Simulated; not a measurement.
Calculated gradients around a point defect for CdTe with Se replacing Te

Defect: Se replacing Te, neutral cell, 54 atoms; a supercell of CdTe (zinc blende type, F-43m) built from a structure deposited in the COD (the entry's cell lengths or inner coordinates differ somewhat from later room-temperature determinations), with all atoms left at the host's positions.

Space group F-43m (No. 216); a = 19.2300 Å.

| site | Wyckoff | site symmetry | x | y | z |
| --- | --- | --- | --- | --- | --- |
| Cd1 | 16e | .3m | 0.4167 | 0.0833 | 0.4167 |
| Cd3 | 24g | 2.mm | 0.7500 | 0.0833 | 0.7500 |
| Cd5 | 48h | ..m | 0.7500 | 0.9167 | 0.5833 |
| Cd14 | 4d | -43m | 0.7500 | 0.7500 | 0.7500 |
| Cd18 | 16e | .3m | 0.0833 | 0.5833 | 0.9167 |
| Se | 4a | -43m | 0.5000 | 0.0000 | 0.5000 |
| Te29 | 48h | ..m | 0.6667 | 0.0000 | 0.6667 |
| Te32 | 16e | .3m | 0.8333 | 0.8333 | 0.6667 |
| Te36 | 16e | .3m | 0.1667 | 0.6667 | 0.8333 |
| Te42 | 24f | 2.mm | 0.0000 | 0.6667 | 0.0000 |

One atom of each set is listed; the run and its k-mesh use a cell of 54 atoms with edges of 13.60, 13.60, 13.60 Å.

Level of theory: DFT, PBE, plane waves and PAW, scalar-relativistic, 420 eV cutoff, Γ-centred 2×2×2 k-points, Fermi–Dirac smearing 0.01 eV.

V_zz is the principal component of the electric field gradient with the largest magnitude, and η = (V_xx − V_yy)/V_zz.

(1) List the sites by distance from the defect with their parameters.

Answers

(1) The run is not spin-polarised.

```json
{"site": "Se", "atoms alike": "1", "distance (Å)": "0.00", "V_zz (10²¹ V/m²)": "0.00", "η": "–"}
{"site": "Cd1", "atoms alike": "4", "distance (Å)": "2.78", "V_zz (10²¹ V/m²)": "2.57", "η": "0.00"}
{"site": "Te29", "atoms alike": "12", "distance (Å)": "4.53", "V_zz (10²¹ V/m²)": "0.72", "η": "0.05"}
{"site": "Cd5", "atoms alike": "12", "distance (Å)": "5.31", "V_zz (10²¹ V/m²)": "0.020", "η": "0.74"}
{"site": "Te42", "atoms alike": "6", "distance (Å)": "6.41", "V_zz (10²¹ V/m²)": "0.032", "η": "0.11"}
{"site": "Cd3", "atoms alike": "6", "distance (Å)": "6.99", "V_zz (10²¹ V/m²)": "-0.048", "η": "0.56"}
{"site": "Te36", "atoms alike": "4", "distance (Å)": "7.85", "V_zz (10²¹ V/m²)": "-0.026", "η": "0.00"}
{"site": "Te32", "atoms alike": "4", "distance (Å)": "7.85", "V_zz (10²¹ V/m²)": "0.013", "η": "0.00"}
{"site": "Cd18", "atoms alike": "4", "distance (Å)": "8.33", "V_zz (10²¹ V/m²)": "0.013", "η": "0.00"}
{"site": "Cd14", "atoms alike": "1", "distance (Å)": "8.33", "V_zz (10²¹ V/m²)": "0.00", "η": "–"}
```

In the pure host every site is cubic and has no gradient, so all of these come from the defect and its images; values under about 0.05 can also be numerical noise.

The impurity has 4 Cd at 2.78 Å.

The defect repeats with the cell of 54 atoms, so it feels its images. Cd3, Te36, Te32, Cd18 and Cd14 lie about as near to a second image as to the first, so V_zz and η there (zeros too) aren't those beside a lone defect. Without spin–orbit coupling the gradients at and beside Te can be off by some per cent, at some sites by more. With a gap of 0.8 eV on this mesh, small gradients can still move by 0.1 × 10²¹ V/m² or more as the k-mesh gets denser. The neighbours have not yet relaxed around the defect (largest force 0.65 eV/Å), and relaxing can change the values around it severalfold.

The run behind this (54 atoms in its input) needed 52 s on 4 threads of AMD EPYC 9R45 (Zen 5), with a peak memory of 6.1 GiB. Command: `dft run input.yaml --threads 4 --pin off --max-ram 10240MiB --backend cpu --events-out ev --progress --plain --runs-dir out`. The machine was shared, so the time is rough. The program was a development build.
